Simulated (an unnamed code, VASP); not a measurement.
**Ga27P27H (start site: H_i (bond centre, by P)) in two plane-wave programs**

Wanted: the spread between two codes on one cell, functional and k mesh. The cell is taken from a series of runs on this material, whose earlier steps may have relaxed, scaled, displaced or heated it; both programs get it as it stands.

Method: plane waves, with VASP 6.6.1 beside it; r2SCAN, in the unnamed code.

**1. Starting point**

The cell holds 55 atoms: 27 Ga, 27 P and 1 H. Its edges and angles: a = 11.565 Å, b = 11.565 Å, c = 11.565 Å, α = 60.0°, β = 60.0°, γ = 60.0°. It derives from GaP (GaP (F-43m)). Nearest the centre at fractional (0.625, 0.625, 0.292): H55 at 0.23 Å, Ga26 at 1.30 Å, P40 at 2.27 Å, P43 at 2.99 Å, P49 at 2.99 Å, P41 at 3.00 Å, Ga25 at 3.02 Å, Ga17 at 3.02 Å. The cell carries charge −1.

As a file:

```xyz
55
Lattice="0.0000 8.1774 8.1774 8.1774 0.0000 8.1774 8.1774 8.1774 0.0000" Properties=species:S:1:pos:R:3 pbc="T T T"
Ga    0.0235    0.0262    0.0118
Ga    2.7385    2.7416    0.0161
Ga    5.4682    5.4711    0.0119
Ga    2.7480    8.1917   10.9099
Ga    5.4737    2.7399    2.7446
Ga    8.2007    5.4707    2.7446
Ga    5.4738    0.0262    5.4584
Ga    8.1823   10.9023   13.6207
Ga   10.9161    5.4751    5.4599
Ga    8.1886    2.7509   10.9099
Ga    2.7372    5.4767    2.7448
Ga    5.4679    8.2036    2.7447
Ga    2.7393    2.7421    5.4605
Ga    5.4608    5.4635    5.4855
Ga    8.1886    8.1916    5.4692
Ga    5.4607    2.7670    8.1819
Ga    8.1960    5.4202    8.1384
Ga   10.9145    8.2036    8.1950
Ga    0.0236    5.4767    5.4584
Ga   10.9000    8.1851   13.6213
Ga    5.4723   10.9191    5.4598
Ga    2.7644    5.4636    8.1820
Ga    5.4175    8.1991    8.1387
Ga    8.2008   10.9174    8.1951
Ga   13.5947   13.5977   10.9173
Ga    8.2486    8.2508   10.9696
Ga   10.8996   10.9024   10.9035
P     4.1039    4.1067    4.0961
P     6.8246    6.8274    4.1044
P     9.5517    9.5545    4.0955
P     6.8447    4.0536    6.7721
P     9.5592    6.8326    6.8328
P    12.2813    9.5552    6.8251
P     9.5591    4.1146    9.5510
P    12.2831    6.8361    9.5545
P    15.0021    9.5634    9.5458
P     4.0513    6.8475    6.7725
P     6.8296    9.5622    6.8327
P     9.5524   12.2841    6.8252
P     6.1864    6.1893    8.9077
P     9.5610    9.5638    9.5577
P    12.2284   12.2311    9.5659
P     9.5615    6.8394   12.2827
P    12.2713    9.5602   12.2786
P    15.0072   12.2921   12.2805
P     4.1115    9.5622    9.5509
P     6.8331   12.2859    9.5544
P     9.5607   15.0049    9.5458
P     6.8364    9.5636   12.2820
P     9.5572   12.2740   12.2785
P    12.2890   15.0100   12.2805
P     9.5574    9.5602   14.9925
P    12.2814   12.2843   15.0027
P    15.0107   15.0135   15.0043
H     7.3661    7.3662   10.0865
```

**2. VASP: single point, r2SCAN**

With cell and atoms fixed, the geometry can't cause a difference; cores, projectors, grids and the points listed under the comparison can.

Lines of VASP's logs that name or quote its potential files are left out.

Input file INCAR:

```
SYSTEM = Ga27P27H
PREC = Accurate
ENCUT = 440
EDIFF = 1E-06
NELM = 120
ISMEAR = 0
SIGMA = 0.01
LREAL = Auto
ALGO = Normal
METAGGA = R2SCAN
LASPH = .TRUE.
NELECT = 488
NBANDS = 288
LORBIT = 11
LWAVE = .FALSE.
LCHARG = .FALSE.
ISIF = 2
ISYM = 0
GGA_COMPAT = .FALSE.
EFERMI = MIDGAP
LMIXTAU = .TRUE.
KPAR = 4
```

Input file POSCAR:

```
Ga27P27H
1.0
    0.0000000000      8.1774375000      8.1774375000
    8.1774375000      0.0000000000      8.1774375000
    8.1774375000      8.1774375000      0.0000000000
Ga P H
27 27 1
Direct
    0.0008900000      0.0005500000      0.0023200000
    0.0011800000      0.0007900000      0.3340900000
    0.0009100000      0.0005500000      0.6681400000
    0.9999200000      0.3342300000      0.0018200000
    0.0006600000      0.3349700000      0.3344000000
    0.0008900000      0.3347400000      0.6681100000
    0.0006600000      0.6668300000      0.0025500000
    0.9991400000      0.6665100000      0.3340800000
    0.0011600000      0.6665200000      0.6683800000
    0.3345900000      0.9995600000      0.0018100000
    0.3353300000      0.0003200000      0.3344000000
    0.3350900000      0.0005500000      0.6681100000
    0.3340500000      0.3337000000      0.0012800000
    0.3355700000      0.3352400000      0.3325500000
    0.3345900000      0.3342300000      0.6671400000
    0.3355700000      0.6649800000      0.0028000000
    0.3278900000      0.6673400000      0.3349300000
    0.3353200000      0.6668300000      0.6678800000
    0.6671700000      0.0003200000      0.0025600000
    0.6668600000      0.9988600000      0.3340800000
    0.6668700000      0.0008000000      0.6684000000
    0.6653200000      0.3352400000      0.0028100000
    0.6677100000      0.3275500000      0.3349400000
    0.6671800000      0.3349800000      0.6678800000
    0.6677100000      0.6673400000      0.9951200000
    0.6708600000      0.6705900000      0.3381100000
    0.6668500000      0.6665100000      0.6663800000
    0.2506200000      0.2502800000      0.2515800000
    0.2511300000      0.2507900000      0.5837800000
    0.2505900000      0.2502400000      0.9178100000
    0.2434100000      0.5847300000      0.2522900000
    0.2510700000      0.5845000000      0.5844700000
    0.2506300000      0.5840000000      0.9178500000
    0.2510900000      0.9168800000      0.2520800000
    0.2511500000      0.9172500000      0.5848200000
    0.2511300000      0.9162100000      0.9183600000
    0.5850700000      0.2431200000      0.2523000000
    0.5848600000      0.2507000000      0.5844800000
    0.5843500000      0.2502900000      0.9178500000
    0.5448300000      0.5444700000      0.2120500000
    0.5845700000      0.5842200000      0.5849700000
    0.5850600000      0.5847300000      0.9106500000
    0.5845700000      0.9174500000      0.2518000000
    0.5849900000      0.9165300000      0.5841000000
    0.5848600000      0.9168900000      0.9183100000
    0.9172600000      0.2507000000      0.2520800000
    0.9175900000      0.2507900000      0.5848200000
    0.9165500000      0.2507900000      0.9183600000
    0.9177200000      0.5842200000      0.2517900000
    0.9168700000      0.5846400000      0.5840900000
    0.9172500000      0.5845000000      0.9182900000
    0.9168700000      0.9165300000      0.2522200000
    0.9175000000      0.9171400000      0.5847200000
    0.9175900000      0.9172500000      0.9183800000
    0.6167400000      0.6167200000      0.2840600000
```

Input file KPOINTS:

```
Points of the shifted mesh
8
Reciprocal
 0.2500000000  0.2500000000  0.2500000000 1
 0.2500000000  0.2500000000  0.7500000000 1
 0.2500000000  0.7500000000  0.2500000000 1
 0.2500000000  0.7500000000  0.7500000000 1
 0.7500000000  0.2500000000  0.2500000000 1
 0.7500000000  0.2500000000  0.7500000000 1
 0.7500000000  0.7500000000  0.2500000000 1
 0.7500000000  0.7500000000  0.7500000000 1
```

Potentials, in the order of the species: Ga_d, P and H (PBE family, release 64).

Command:

```
$ mpirun -np 8 vasp_std
```

Numbers of over 12 decimals in the logs are rounded to 6 here.

Output:

```text
[banner, memory and clock lines left out]
running    8 mpi-ranks, on    1 nodes
[...]
|                                                                             |
|           W    W    AA    RRRRR   N    N  II  N    N   GGGG   !!!           |
|           W    W   A  A   R    R  NN   N  II  NN   N  G    G  !!!           |
|           W    W  A    A  R    R  N N  N  II  N N  N  G       !!!           |
|           W WW W  AAAAAA  RRRRR   N  N N  II  N  N N  G  GGG   !            |
|           WW  WW  A    A  R   R   N   NN  II  N   NN  G    G                |
|           W    W  A    A  R    R  N    N  II  N    N   GGGG   !!!           |
|                                                                             |
|     For optimal performance we recommend to set                             |
|       NCORE = 2 up to number-of-cores-per-socket                            |
|     NCORE specifies how many cores store one orbital (NPAR=cpu/NCORE).      |
|     This setting can greatly improve the performance of VASP for DFT.       |
[...]
DAV:   5    -0.637429079141E+03   -0.11139E+02   -0.11081E+02  6944   0.213E+01BRMIX: very serious problems
 the old and the new charge density differ
 old charge density:   487.00000 new  488.00000
BRMIX: very serious problems
 the old and the new charge density differ
 old charge density:   487.00000 new  488.00000
BRMIX: very serious problems
 the old and the new charge density differ
 old charge density:   487.00000 new  488.00000
BRMIX: very serious problems
 the old and the new charge density differ
 old charge density:   487.00000 new  488.00000
    0.264E+01
DAV:   6    -0.608408396382E+03    0.29021E+02   -0.20341E+01  6456   0.216E+01    0.168E+01
DAV:   7    -0.561815373642E+03    0.46593E+02   -0.10411E+01  4856   0.828E+00    0.634E+00
DAV:   8    -0.576113179660E+03   -0.14298E+02   -0.11875E+01  5064   0.124E+01    0.237E+00
DAV:   9    -0.574575707578E+03    0.15375E+01   -0.18579E+00  5528   0.419E+00    0.240E+00
[...]
DAV:  24    -0.574586428875E+03   -0.22638E-05   -0.13660E-05  5600   0.423E-02    0.120E-02
DAV:  25    -0.574586426527E+03    0.23478E-05   -0.46834E-06  4424   0.230E-02    0.263E-03
DAV:  26    -0.574586426389E+03    0.13786E-06   -0.85184E-07  2688   0.444E-03
   1 F= -.57458643E+03 E0= -.57458643E+03  d E =0.000000E+00
```

OUTCAR, selected parts (step 2):

```text
  Total       14.9048850     14.8900858     14.8763022      2.2771665      2.2633443      2.2844091
  in kB       21.8352171     21.8135367     21.7933442      3.3359818      3.3157328      3.3465919
  external PRESSURE =      21.8140327 kB  Pullay stress =       0.0000000 kB

 POSITION                                       TOTAL-FORCE (eV/Angst)
 -----------------------------------------------------------------------------------
      0.02347      0.02625      0.01178        -0.001455     -0.000463     -0.011656
      2.73846      2.74165      0.01611         0.007654      0.008942     -0.008055
      5.46817      5.47111      0.01194         0.001019     -0.001319     -0.007162
      2.74803      8.19167     10.90993         0.007212     -0.006891      0.003789
      5.47373      2.73993      2.74459        -0.002836     -0.002335      0.000408
      8.20074      5.47071      2.74459         0.004948     -0.002410      0.002091
      5.47381      0.02625      5.45836        -0.004235     -0.006578      0.002699
      8.18226     10.90232     13.62075        -0.005521     -0.005239      0.002503
     10.91606      5.47512      5.45991         0.008373     -0.001410      0.003170
      8.18864      2.75089     10.90993        -0.004128      0.005902      0.005618
      2.73715      5.47668      2.74476        -0.003177     -0.005298      0.001220
      5.46793      8.20361      2.74468         0.000462      0.006423      0.002879
      2.73928      2.74214      5.46048        -0.000170      0.003313      0.006757
      5.46081      5.46351      5.48551         0.001784      0.001250      0.005843
[...]
-----------------------------------------------------------------------------------
    total drift:                               -0.012716     -0.005164      0.021884

  FREE ENERGIE OF THE ION-ELECTRON SYSTEM (eV)
  ---------------------------------------------------
  free  energy   TOTEN  =      -574.5864263891 eV

  energy  without entropy=     -574.5864263891  energy(sigma->0) =     -574.58642639

[... 2 further parts left out ...]
```

The run ends at a pressure of 2.18 GPa, with forces up to 0.032 eV/Å.

**3. The unnamed code: single point, r2SCAN**

The unnamed code runs on its PAW soft_1 files.

The same cell, functional and mesh now go to the unnamed code.

Input file input.yaml:

```yaml
crystal:
  checkpoint: "../qm1.relax.run"
  host: checkpoint
total_charge: -1
basis:
  ecutwfc: 500
  xc_grid: 2
hamiltonian:
  xc: r2scan
  pseudopotentials: { kind: paw, paw: { folder: soft_1 } }
kpoints:
  mp_grid: { grid: [2, 2, 2], shift: [0.5, 0.5, 0.5] }
scf:
  occupations: { method: fixed }
  max_iter: 60
output:
  forces: true
  charged_corrections:
    epsilon: 10.68
    static_epsilon: 12.72
    defect_position: [0.625, 0.625, 0.291667]
  eigenvalues: true
  eigenstates: { localisation: true }
checkpoint:
  read: "../qm1.relax.run"
  write: "../qm1.semi.run"
  compress: false
  write_wavefunctions: false
  write_every: 100000
```

Command:

```
$ dft run input.yaml --threads 32 --pin off --max-ram 84787MiB --backend cuda --events-out ev --progress --plain --runs-dir out --max-vram 78GiB
```

Output:

```text
crystal.checkpoint: the structure is that of <dir>, a `relax` run, at its step 11: its result, under r2scan at a charge of -1 e; 55 atoms read, 0 with a starting moment; crystal.structure_sha256 for this input is
Engine: dft, aarch64-unknown-linux-gnu
Pseudopotentials: kind: paw
Pseudopotential: Ga, paw, valence charge 13, recommended cutoff 500 eV (meta_gga), soft_1/Ga.paw
Pseudopotential: P, paw, valence charge 5, recommended cutoff 500 eV (meta_gga), soft_1/P.paw
Pseudopotential: H, paw, valence charge 1, recommended cutoff 500 eV (meta_gga), soft_1/H.paw
Functional definition: r2SCAN
  parameter k0 = 0.174
  parameter k1 = 0.065
  parameter a1 = 4.9479
  exchange = r2scan_x(k0 = k0, k1 = k1, a1 = a1)
  correlation = r2scan_c
device memory: the entry about to start is reckoned to put 14.6 GiB on a device that reports 163.2 GiB free (of which the cap on the GPU budget leaves the run 78.0 GiB)
GPU FFT provider: cuFFT
GPU libraries: cuBLAS 13.8.1, cuFFT 12.4.0, cuSOLVER 12.3.2
GPU matrix products: emulated (plane waves: as basis.precision tells), large ones in fixed point in workspaces of 1.00 GiB
Crystal: 55 atoms, lattice volume = 1093.658 Å³
Basis set: ecut = 500 eV, 27725 PW (Γ), exchange–correlation on 180×180×180 points (8 copies of the dense FFT grid, shifted against one another)
Bands: 299, of which v1, the nominal top of the filled ones, is band 244 counted from 1 (243 counted from 0)
Symmetry: 1 space group operations
Space group: P1 (ITA 1), of the structure as read, at distance tolerance 1.0e-4 Å
k-points: 4 of 8 (time reversal used)
Non-local potential: Ga, projectors of the file, l = 0: 2, l = 1: 2, l = 2: 3, l = 3: 1
Non-local potential: P, projectors of the file, l = 0: 2, l = 1: 2, l = 2: 1
Non-local potential: H, projectors of the file, l = 0: 2, l = 1: 1
PAW form: soft (Blöchl's): semilocal exchange-correlation on the pseudo side does not see the compensation charge
PAW frozen core: Ga, regenerated for the run's functional (the file was generated under x = pbe(κ = 0.804, μ = 0.219515), c = pbe(β = 0.066725))
PAW frozen core: P, regenerated for the run's functional (the file was generated under x = pbe(κ = 0.804, μ = 0.219515), c = pbe(β = 0.066725))
PAW one-centre angular grid: Ga, 590 points (default); XC on 160 Gauss nodes
PAW one-centre angular grid: P, 302 points (default); XC on 160 Gauss nodes
PAW one-centre angular grid: H, 302 points (default); XC on 160 Gauss nodes
Initial density: read from a saved state, or passed on in memory by an earlier SCF of this step, an earlier step, the calling program or the single point that the run made first
Initial wavefunctions: those read from a saved state, or passed on in memory by an earlier step or the calling program
GPU buffer pool allocated for 729000 grid points (all kernels)
GPU transforms: local potential and band sums: pruned to the plane-wave sphere, on 90×90×90
Functional: x = r2scan, c = r2scan; τ floored in thin density (d = 2e-4 eV/Å³)
SCF iter   1: F=—  HF=-122868.389621 eV  |Δ(HF+E_count)|=         —  Δρ=1.54e-6  dr2=2.39e-8  dr2_τ=3.03e-10  Hψ=2942
preconditioner: auto → Resta (q_TF=auto, 2.385 Å⁻¹)  ε∞=3.9  [insulator: Δε(μ)=0.893 eV  Ē_g=14.555 eV  n_scr=258 (ndim 8)  ℏωp=24.8 eV  f_vac=0.008  ε∞_Penn≈3.9]
SCF iter   2: F=-122868.389621 eV  HF=-122868.389621 eV  |Δ(HF+E_count)|=   9.44e-9  Δρ=9.67e-7  dr2=1.03e-8  dr2_τ=1.04e-10  Hψ=3168
SCF 1 converged in 2 iterations: F = -122868.389621 eV  dr2 = 1.03e-8
  greatest PAW one-centre occupation: 0.993 electrons in one spin orbital (limit 2), on the Ga atom at site 32 (counted from 0), in its partial waves of l = 2
SCF converged after 2 iterations
Free energy (F): -122868.389621 eV
Harris-Foulkes:  -122868.389621 eV  (|F-HF|=6.66e-9)
Internal energy: -122868.389621 eV  (E = F + TS)
E sigma→0 (E₀):  -122868.389621 eV
Fermi energy:    8.004054 eV
--- Per-component energies (eV) ---
  E_band       = -1818.495752
  E_kinetic    = 4895.341277
  E_local      = -45353.368074  (includes V_loc(G=0)·N_el)
  E_nonlocal   = -1593.379748
  E_hartree    = 27523.154044
  E_xc         = -3416.830689
  E_vxc        = -3356.153644  (∫ρ·V_xc dr)
  E_paw        = -69469.348341  (= ΣΔE_a)
  E_vpaw       = -11618.310140  (= ΣTr[D̂ρ^β])
  E_aug_tail   = 0.000761  (compensation charges beyond the density's cutoff)
  E_vtau       = 161.067533  (kinetic-family band-sum trace: ∫τ·v_τ [+ j·A + Jᵃ·Aᵃ] dr)
  E_ewald      = -35433.873346
  E_core_change = -20.085504  (= ΣΔE_core)
  E_smearing   = -0.000000  (= −TS)
  E_closure    = -0.000000  (closes the sum)
  E_deformation_potential = -13.489210  (in the stress; not in F)
  Σ components = -122868.389621   (vs F -122868.389621, Δ=0.00e0)
--- Forces (eV/Å), atoms counted from 1 ---
  atom   1  Ga     0.00025129     0.00027030    -0.00001780
  atom   2  P      0.00019309    -0.00027006    -0.00022629
  atom   3  Ga    -0.00055155    -0.00042215     0.00021059
  atom   4  P     -0.00017586    -0.00015641    -0.00011735
  atom   5  Ga     0.00033270     0.00006206     0.00021803
  atom   6  P      0.00020741     0.00009075     0.00006322
  [... 49 more lines of this table ...]
  max |Σ_I F_I| component: 9.85e-4 eV/Å
--- Charged-cell corrections in eV (Makov–Payne, q = -1.000 e, ε = 10.680 of the electrons, 12.720 with the ions) ---
  F (periodic)     = -122868.389621  (uncorrected; the corrections below are reported, never added to it)
  E_corr1          = +0.188986  (monopole, q²α_M/2εL)
  F Makov-Payne    = n/a  (the rows are of the electrons' constant alone; dft place-levels tells what screens the charge)
  no potential alignment in this run, which stands beside a crystal: run the host's input off dft write-host-input, and read the two finished runs by dft place-levels (neither reads a slab, a wire or a sheet, whose cell leaves a vacuum)
--- Band table (eV) ---
  k-point 0: bands = ["-8.2946", "-8.2946", "-8.2933", "-8.2895", "-8.2734", "-8.2734", "-8.2678", "-8.2656", "-8.2655", "-8.2569", "-8.2512", "-8.2471", "-8.2471", "-8.2443", "-8.2443", "-8.2433", "-
  k-point 1: bands = ["-8.2979", "-8.2948", "-8.2933", "-8.2896", "-8.2735", "-8.2730", "-8.2675", "-8.2651", "-8.2640", "-8.2582", "-8.2530", "-8.2470", "-8.2460", "-8.2450", "-8.2429", "-8.2375", "-
  k-point 2: bands = ["-8.2979", "-8.2948", "-8.2933", "-8.2896", "-8.2735", "-8.2730", "-8.2675", "-8.2651", "-8.2641", "-8.2582", "-8.2530", "-8.2470", "-8.2460", "-8.2450", "-8.2429", "-8.2375", "-
  k-point 3: bands = ["-8.2979", "-8.2948", "-8.2933", "-8.2896", "-8.2735", "-8.2730", "-8.2675", "-8.2651", "-8.2640", "-8.2582", "-8.2530", "-8.2470", "-8.2460", "-8.2450", "-8.2429", "-8.2375", "-
```

Elapsed: 3.3 s, on 1 × NVIDIA GB200 (shared by up to 2 runs) with 32 threads of Arm Neoverse V2, shared host; peak memory 2 GiB.

**4. Side by side**

Known differences besides the potentials themselves: VASP keeps PBE cores, the unnamed code makes them for the functional; fixed occupations in the unnamed code, narrow Gaussian smearing in VASP; the cutoff is 500 eV in the unnamed code and 440 eV in VASP (PREC = Accurate, projectors in real space). Total energies have different zeros and are not compared.

Both answers:

```
              quantity  unnamed  VASP  difference
gap on the k mesh (eV)   0.893  0.894      -0.001
```

The largest component of a force difference here is 25 meV/Å. A gap on the mesh is an upper bound, since the band edges may lie between its points. The cell carries a charge of -1 e against a uniform background, so its pressure also hangs on how the neutralising background is counted, and in a defect's cell a gap may be the spacing between its levels.

**5. Summary of results**

```
difference in gap on the k mesh (single point, r2SCAN) : -0.0012 eV
```

In words: The difference in gap on the k mesh is -0.0012 eV (single point, r2SCAN), within the 0.08 eV picked in this series as the mark of a large difference. How closely two codes agree says nothing of how well the functional describes the real material.

[Lines on the potential files, build, host, timing and source positions are cut from VASP's logs without a mark.]

[Logs are printed without paths, hosts, clocks, repeated set-up lines and the standing remarks that a program may print on its own settings, such as how far it seeks lower states.]

[Hosts, paths, dates, database ids (printed as entryN), source tags and the programs' standing remarks are cut or masked in the printed files.]

[VASP runs that did not converge can be left out without a line of their own.]
